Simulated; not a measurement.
# CaBr$_{2}$: pressure against volume

CaBr$_{2}$, Pnnm, a = 6.592 Å, b = 6.932 Å, c = 4.337 Å. The structure is a COD entry; whether it is the stable form wasn't checked. The program: r2SCAN, PAW, 500 eV, Γ-centred 4×4×6 mesh on 6 atoms, Gaussian smearing 0.02 eV; no spin polarisation. Shape and atoms are relaxed at each volume; pressure is positive in compression.

| V (Å³/atom) | P (GPa) |
| --- | --- |
| 29.065 | ? |
| 30.056 | 2.78 |
| 31.047 | 1.64 |
| 32.038 | 0.70 |
| 33.029 | -0.01 |
| 34.020 | -0.60 |
| 35.010 | -1.02 |
| 36.332 | -1.80 |

**Question.** Take V0 = 33.029 Å³/atom, count pressures from its P0 = -0.01 GPa, fit the third-order Birch–Murnaghan form to the other rows, and predict the missing pressure.

**Answer.** With the Eulerian strain f = ½[(V0/V)^(2/3) − 1] and y = (P − P0)/[3f(1 + 2f)^(5/2)], the form is the line y = B0 + 1.5 B0 (B0′ − 4) f. Rows (f, y): 0.03245, 24.49; 0.02106, 23.56; 0.01026, 21.92; -0.00976, 21.17; -0.01904, 19.48; -0.03078, 22.72. Means f = 0.0006983, y = 22.223; Σ(Δf)² = 0.003004, ΣΔfΔy = 0.1458; the slope is their ratio. y = 22.19 + 48.54 f GPa, so B0 = 22.2 GPa and B0′ = 4 + 2 × (48.54)/(3 × 22.19) = 5.46. At V = 29.065, f = 0.04449, y = 24.350 and P = 4.01 GPa. The run gave 4.14 GPa, so the fit is 0.13 GPa too low, within twice the rms miss on the fitted rows (0.08 GPa).

Cost: 8 runs of about 16 core-minutes in all, on Arm Neoverse V2 (shared hosts).